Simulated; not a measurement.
# NbCl4 (database structure): how the settings move a single-point run, part 2 of 2

Aim: see which settings change the result for NbCl4 (database structure), by how much, and at what cost.

Reference level DFT r2SCAN, plane waves, PAW, scalar-relativistic, no spin polarisation.

**5. Changing settings: mp_grid.grid [3, 3, 3], lower_state_search standard, spin_polarized left out**

input.yaml reads:

```yaml
crystal:
  lattice:
    - [0.0, 6.879013, 0.0]
    - [3.953905, -3.439507, 4.459835]
    - [4.25292, 3.439507, -4.459835]
  atoms:
    - { symbol: Cl, position: [0.66734, 0.19182, 0.85714] }
    - { symbol: Cl, position: [0.33266, 0.80818, 0.14286] }
    - { symbol: Cl, position: [0.26673, 0.7441, 0.69806] }
    - { symbol: Cl, position: [0.22069, 0.2559, 0.30194] }
    - { symbol: Cl, position: [0.73327, 0.2559, 0.30194] }
    - { symbol: Cl, position: [0.77931, 0.7441, 0.69806] }
    - { symbol: Cl, position: [0.2132, 0.24133, 0.81493] }
    - { symbol: Cl, position: [0.7868, 0.75867, 0.18507] }
    - { symbol: Nb, position: [0.22198, 0.0, 0.0] }
    - { symbol: Nb, position: [0.77802, 0.0, 0.0] }
  symmetry: { tolerance: 0.0003 }
kpoints:
  mp_grid: { grid: [3, 3, 3], shift: [0, 0, 0] }
scf:
  occupations: { method: methfessel_paxton, width: 0.0188 }
  lower_state_search: standard
hamiltonian:
  pseudopotentials: { kind: paw }
  xc: r2scan
basis:
  ecutwfc: 500
output:
  forces: true
  stress: true
  eigenvalues: true
  write_density: true
  write_potential: true
  elf: true
  volumetric_format: npy
```

Started as:

```
$ dft run input.yaml --threads 1 --pin off --max-ram 2560MiB --backend cpu --events-out ev --progress --plain --runs-dir out
```

What it wrote, shortened:

```text
Warning: RAYON_NUM_THREADS=1 ignored (pool sized by the plan → 1); use --threads N
[...]
Pseudopotentials: kind: paw
Pseudopotential: Cl, paw, valence charge 7, recommended cutoff 500 eV (meta_gga), Cl.paw
Pseudopotential: Nb, paw, valence charge 13, recommended cutoff 500 eV (meta_gga), Nb.paw
Functional definition: r2SCAN
[...]
Crystal: 10 atoms, lattice volume = 251.779 Å³
Basis set: ecut = 500 eV, 6423 PW (Γ), exchange–correlation on 216×216×216 points (64 copies of the dense FFT grid, shifted against one another)
Bands: 51, of which v1, the nominal top of the filled ones, is band 41 counted from 1 (40 counted from 0)
Symmetry: 4 space group operations
Space group: C2/m (ITA 12), of the structure as read, at distance tolerance 1.9e-3 Å
k-points: 10 of 27
[...]
Fermi energy:    4.647756 eV
Step filling:    the computed levels leave a gap of 1.0890 eV = 57.9 smearing widths at the electron count; against every level under it full and every level over it empty, smearing changes F+E_penalty+E_count by +0.00e0 meV and its σ→0 estimate by +0.00e0 meV
[...]
--- Forces (eV/Å), atoms counted from 1 ---
  atom   1  Cl     0.10522576    -0.00000009     1.66419478
  atom   2  Cl    -0.10522576     0.00000009    -1.66419478
  atom   3  Cl    -0.11072248    -0.09199130     0.03609462
  atom   4  Cl     0.11072248    -0.09199130    -0.03609463
  atom   5  Cl     0.11072248     0.09199130    -0.03609462
  atom   6  Cl    -0.11072248     0.09199130     0.03609463
  atom   7  Cl     0.00661893     0.00000000    -0.07837081
  atom   8  Cl    -0.00661893    -0.00000000     0.07837081
[...]
--- Stress (GPa, compression-positive) ---
        1.154214      -0.000000       0.121464
       -0.000000       2.268727      -0.000000
        0.121463      -0.000000       3.317421
  P = ⅓ Tr σ = 2.2468 GPa (22.468 kbar)
--- Band table (eV; the first three rows and the last of 10) ---
[...]
```

It took 12 s on 1 thread of Intel Xeon 6975P-C (Granite Rapids), shared host; peak memory 1.3 GiB.

With the changed k-point mesh, search for lower states and spin polarisation the energy stays within 0.5 meV/atom: both runs are without spin polarisation.

**6. Variant: dispersion d3bj**

input.yaml reads:

```yaml
crystal:
  lattice:
    - [0.0, 6.879013, 0.0]
    - [3.953905, -3.439507, 4.459835]
    - [4.25292, 3.439507, -4.459835]
  atoms:
    - { symbol: Cl, position: [0.66734, 0.19182, 0.85714] }
    - { symbol: Cl, position: [0.33266, 0.80818, 0.14286] }
    - { symbol: Cl, position: [0.26673, 0.7441, 0.69806] }
    - { symbol: Cl, position: [0.22069, 0.2559, 0.30194] }
    - { symbol: Cl, position: [0.73327, 0.2559, 0.30194] }
    - { symbol: Cl, position: [0.77931, 0.7441, 0.69806] }
    - { symbol: Cl, position: [0.2132, 0.24133, 0.81493] }
    - { symbol: Cl, position: [0.7868, 0.75867, 0.18507] }
    - { symbol: Nb, position: [0.22198, 0.0, 0.0] }
    - { symbol: Nb, position: [0.77802, 0.0, 0.0] }
  symmetry: { tolerance: 0.0003 }
kpoints:
  mp_grid: { grid: [4, 4, 4], shift: [0, 0, 0] }
magnetization:
  spin_polarized: false
scf:
  occupations: { method: methfessel_paxton, width: 0.0188 }
hamiltonian:
  pseudopotentials: { kind: paw }
  xc: r2scan
  dispersion: d3bj
basis:
  ecutwfc: 500
output:
  forces: true
  stress: true
  eigenvalues: true
```

Started as:

```
$ dft run input.yaml --threads 1 --pin off --max-ram 2560MiB --backend cpu --events-out ev --progress --plain --runs-dir out
```

What it wrote, shortened:

```text
Warning: the engine holds no damping parameters fitted to this dispersion correction and functional, so the run takes those fitted to r2scan beside the three-body term, which d3bj leaves out (hamiltonian.dispersion, under Limitations)
Warning: RAYON_NUM_THREADS=1 ignored (pool sized by the plan → 1); use --threads N
[...]
[... 4 set-up lines as earlier in the session ...]
[...]
Crystal: 10 atoms, lattice volume = 251.779 Å³
Basis set: ecut = 500 eV, 6423 PW (Γ), exchange–correlation on 216×216×216 points (64 copies of the dense FFT grid, shifted against one another)
Bands: 51, of which v1, the nominal top of the filled ones, is band 41 counted from 1 (40 counted from 0)
[... 2 set-up lines as earlier in the session ...]
k-points: 24 of 64
[...]
Free energy (F): -17811.768489 eV
[...]
E sigma→0 (E₀):  -17811.768489 eV
Fermi energy:    4.648451 eV
Step filling:    the computed levels leave a gap of 1.0893 eV = 57.9 smearing widths at the electron count; against every level under it full and every level over it empty, smearing changes F+E_penalty+E_count by +0.00e0 meV and its σ→0 estimate by +0.00e0 meV
[...]
--- Forces (eV/Å), atoms counted from 1 ---
  atom   1  Cl     0.10439035    -0.00000009     1.66059748
  atom   2  Cl    -0.10439035     0.00000009    -1.66059748
  atom   3  Cl    -0.11705185    -0.09191355     0.03614320
  atom   4  Cl     0.11705185    -0.09191355    -0.03614321
  atom   5  Cl     0.11705185     0.09191355    -0.03614320
  atom   6  Cl    -0.11705185     0.09191355     0.03614321
  atom   7  Cl     0.00681286     0.00000000    -0.07152727
  atom   8  Cl    -0.00681286    -0.00000000     0.07152727
[...]
--- Stress (GPa, compression-positive) ---
        0.418288      -0.000000       0.119420
       -0.000000       1.562302      -0.000000
        0.119419      -0.000000       2.555373
  P = ⅓ Tr σ = 1.5120 GPa (15.120 kbar)
--- Band table (eV; the first three rows and the last of 24) ---
[...]
```

Run time: 17 s. Hardware: 1 thread of Intel Xeon 6975P-C (Granite Rapids), shared host; peak memory 1.3 GiB.

The energy moves by -110.9 meV/atom, nearly all of it the dispersion term itself (-110.9 meV/atom); that offset belongs to the model and is no gain or loss of stability; the pressure goes from 2.2 to 1.5 GPa. The damping parameters are borrowed, as the log notes.

**7. Comparison**

This closing draws on all 2 parts.

| run | ending | energy change | pressure (GPa) | gap (eV) | force (eV/Å) | cycles | time |
| --- | --- | --- | --- | --- | --- | --- | --- |
| reference | converged | 0 | 2.2 | 1.09 | 1.66 | 7 | 22 s |
| 1: symmetry.detect false, lower_state_search standard, tolerance left out | converged | 0.0 meV/atom | 2.2 | 1.09 | 1.66 | 9 | 36 s |
| 2: symmetry.detect false, hubbard.sites [{species: Nb, l: d, u_eff: 4.0}], hubbard.double_counting fll, tolerance left out | converged | +857.7 meV/atom (U changed: no physical gain or loss) | 3.4 | 2.15 | 1.75 | 10 | 55 s |
| 3: mp_grid.grid [3, 3, 3], lower_state_search standard, spin_polarized left out | converged | +0.2 meV/atom | 2.2 | 1.09 | 1.67 | 7 | 12 s |
| 4: dispersion d3bj | converged | -110.9 meV/atom (offset of the dispersion model) | 1.5 | 1.09 | 1.66 | 7 | 17 s |

Times don't compare one to one where runs were asked for different outputs or read a saved state (see the inputs); cycles may leave out searches for a lower state.

Residual by cycle in the longest SCF loop of each run; runs are numbered as in the table. The quantity is the density residual dr2, in eV.

| cycle | reference | run 1 | run 2 | run 3 | run 4 |
| --- | --- | --- | --- | --- | --- |
| 1 | 0.372 | 0.372 | 13.3 | 0.374 | 0.372 |
| 2 | 0.0223 | 0.0223 | 1.35 | 0.0224 | 0.0223 |
| 3 | 0.00583 | 0.00584 | 0.317 | 0.00585 | 0.00583 |
| 4 | 1.5e-4 | 1.5e-4 | 0.0796 | 1.5e-4 | 1.5e-4 |
| 5 | 1.2e-5 | 1.2e-5 | 0.00441 | 1.2e-5 | 1.2e-5 |
| 6 | 6.8e-7 | 3.9e-6 | 1.5e-4 | 6.9e-7 | 6.8e-7 |
| 7 | 7.0e-8 | 6.2e-6 | 7.3e-6 | 6.8e-8 | 7.0e-8 |
| 8 | - | 6.6e-7 | 1.1e-6 | - | - |
| 9 | - | 2.6e-8 | 8.4e-7 | - | - |
| 10 | - | - | 6.8e-8 | - | - |

What this shows: Of the converged runs whose energies compare with the reference's, «mp_grid.grid [3, 3, 3], lower_state_search standard, spin_polarized left out» moves the energy most (+0.2 meV/atom). A changed U is a change of model: its shifts are not errors of convergence.

Caveats on the reference run: the cell is far from equilibrium (forces up to 1.7 eV/Å), so its values aren't those of the relaxed material.
